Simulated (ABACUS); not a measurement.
**NbB2 under changes of volume**

One of the cells (9.089 Å³/atom); the others are scaled copies at fixed shape and fractional positions:

```
Nb B
1.0
     3.08600    0.00000    0.00000
    -1.54300    2.67255    0.00000
     0.00000    0.00000    3.30600
Nb B
1 2
Direct
  0.00000 0.00000 0.00000
  0.66667 0.33333 0.50000
  0.33333 0.66667 0.50000
```

| Item | Value |
| --- | --- |
| Program | ABACUS 3.10.1 |
| Functional | PBE |
| Potentials or basis | PseudoDojo NC SR 0.4.1 PBE standard |
| Cutoff | 1361 eV |
| Density cutoff | 5442 eV |
| Basis | TZDP LCAO (the cutoffs set its grid) |
| k mesh | 10 × 10 × 8 |
| Occupations | fermi-dirac, width 0.05 eV |
| Spin | no spin polarisation |

```csv
volume (Å³/atom),energy over the lowest point (meV/atom),pressure (GPa)
8.543,?,?
8.725,34.80,20.7
8.907,15.58,13.4
9.089,4.21,6.8
9.271,0.00,0.8
9.452,2.26,-4.6
9.634,10.37,-9.5
```

Q: What does the run at 8.543 Å³/atom give?

A: Energy over the lowest point 62.68 meV/atom; pressure 28.7 GPa.

Worked out: A Birch-Murnaghan fit of order 3 (a polynomial in V^(-2/3)) to the other rows has its minimum at 9.30 Å³/atom with B0 = V·E''(V) = 287 GPa and B' = 4.0 at fixed shape and positions, which overstates the stiffness. It gives 62.73 meV/atom at 8.543 Å³/atom, against the run's 62.68, and -dE/dV = 28.7 GPa, against 28.7.

Energies are extrapolated to zero smearing.

Caveats: the atomic orbitals were generated for these runs and aren't a published set; the basis of atomic orbitals isn't converged, which shifts pressures, moduli and gaps.

Time and hardware: 7 timed runs behind this (PBE equation of state; inputs of 3 atoms) took 18 to 22 s of wall time each (median 21 s), on 4 MPI ranks of Intel Xeon at 2.6 GHz (Ice Lake). Launch command: `OMP_NUM_THREADS=1 mpirun -np 4 abacus > log`. The hosts were shared with other jobs.
